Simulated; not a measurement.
BePd: how the free axis answers a strain

BePd, Pm-3m, a = 2.829 Å. The structure is a COD entry; whether it is the stable form wasn't checked. The program: PBE, PAW, 420 eV, Γ-centred 14×14×14 mesh on 2 atoms, Gaussian smearing 0.10 eV; no spin polarisation. Series: biaxial strain in the a-b plane, c and atoms relaxed; x is the strain in per cent. y is the change of c in per cent of 2.829 Å.

```tsv
x (%)	y (%)
-3.0	?
-2.0	3.53
-1.0	1.88
0.0	0.00
1.0	-1.30
2.0	-1.97
3.0	-2.56
```

Problem. Fit y = c1 x + c2 x² to the other rows, say what c1 measures, and predict the missing y.

Solution. Least squares on the rows shown. y = −1.426 x + 0.1937 x². With no stress along c, c1 = −2C12/C11 = -1.426. At −2 the volume would not change at all; a value this near to it means that the crystal resists a change of volume much more than one of shape. At x = -3.0 the fit asked for gives 6.02 %. The run gave 4.78 %, so the fit is 1.24 % too high, 17 % of the span of the series, against an rms of 0.14 % on the fitted rows. The row lies outside the fitted range. With a term in x³ added, a fit to the same known rows predicts 5.85 %, no real gain.

Wall times with 2 atoms in the input, where recorded: PBE single point, 2.7 s; PBE cell relaxation (6 runs), 22 to 28 s each. They ran on one thread (processor not recorded). The times give a sense of scale, and aren't a controlled comparison. The program was a development build.
